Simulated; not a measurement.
B6O: competing structures

Method: DFT PBE, scalar-relativistic, plane waves, PAW. Settings: cutoff 420 eV, Γ-centred meshes spaced at most about 0.3 Å⁻¹, and about 0.25 Å⁻¹ or finer for metals (2π included), Gaussian smearing. No spin polarisation.

The zero of energy is the elements' standard structures at the same level (O₂ as a molecule); no fitted shifts are applied.

These are static total energies at zero pressure. Only the structures computed here compete, so a lower one can exist. No dispersion correction is applied, so the spacing and binding between layers, chains or molecules are poorly described (Pmmm, P-31m, P6_3/mmc, P6/mmm at 10.3 Å³/atom, P6/mmm at 8.7 Å³/atom), and this can change margins and order among such cells. Kohn–Sham gaps at this level usually fall short of measured ones.

Invented guesses and database cells were relaxed alike, and ends that match in structure were merged. ΔE counts from the first row. Coordination counts B atoms around O (those within 1.25 times the shortest such distance or 1.15 times the sum of covalent radii; a plus sign parts nearer from farther groups; the shortest distance is added where it is long for a bond). The ends were matched against large subsets of the Crystallography Open Database and the Materials Project, so a missing match doesn't prove that a structure is unreported.

```csv
#,reached from,type and space group,atoms,Å³/atom,coordination,ΔE (meV/atom),gap on mesh (eV),in databases
1,a Materials Project cell,R-3m (No. 166),14,7.4,O 3,0,1.87,"Materials Project, matches COD"
2,random cell with space group Pmm2,Pmmm (No. 47),7,9.8,O 2,1030,0.00,no match
3,Ti6O type (P-31m),P-31m (No. 162),7,8.8,O 6 from 2.1 Å,1386,0.00,no match
4,BaC6 type (P6_3/mmc),P6_3/mmc (No. 194),14,10.4,O 12 from 2.3 Å,1785,0.00,no match
5,LiC6 type (P6/mmm),P6/mmm (No. 191),7,10.3,O 12 from 2.3 Å,1825,0.00,no match
6,random cell,P6/mmm (No. 191),7,8.7,O 6+12 from 2.3 Å,1840,0.00,no match
7,random cell,I4/mmm (No. 139),7,11.0,O 4,2218,0.00,no match
```

The lowest: Space group R-3m (No. 166), trigonal, a = 5.391 Å, c = 12.319 Å. B on its first site is surrounded by 1 O at 1.50 Å and 5 B at 1.76–1.81 Å; B on its second site has 6 B at 1.70–1.81 Å; O has 3 B at 1.50 Å. Its energy over the elements is −0.701 eV/atom. It is a structure that the Crystallography Open Database (COD) lists.

Space group R-3m:H (No. 166). a = 5.391 Å, b = 5.391 Å, c = 12.319 Å, α = 90.00°, β = 90.00°, γ = 120.00°
| atom | site | symmetry | x | y | z |
| --- | --- | --- | --- | --- | --- |
| B | 18h | .m | 0.4917 | 0.5083 | 0.3071 |
| B | 18h | .m | 0.4436 | 0.5564 | 0.5541 |
| O | 6c | 3m | 0.3333 | 0.6667 | 0.0446 |

The second: Space group Pmmm (No. 47), orthorhombic, a = 2.512 Å, b = 3.953 Å, c = 6.887 Å. Around B on a site of symmetry m lie 2 B at 1.66 Å, 1 B at 1.84 Å and 1 B at 2.11 Å; B on a site of symmetry mm2 is surrounded by 1 O at 1.33 Å and 2 B at 1.66 Å; O has 2 B at 1.33 Å. Counting B atoms around O, the first has O 3 and the second has O 2. The first holds B–B bonds in all directions (shortest 1.70 Å); the second holds B–B chains (shortest 1.66 Å). Cells relaxed within their symmetry can be saddle points.

```
CELL_PARAMETERS angstrom
2.51207 0.00000 0.00000
0.00000 3.95269 0.00000
0.00000 0.00000 6.88700
ATOMIC_POSITIONS crystal
B 0.50000 0.73254 0.62053
B 0.50000 0.26746 0.62053
B 0.50000 0.73254 0.37947
B 0.50000 0.26746 0.37947
B 0.50000 0.00000 0.80717
B 0.50000 0.00000 0.19283
O 0.50000 0.00000 0.00000
```

Some structure types and database cells were kept out of the candidates from the start, so a known form may be missing.
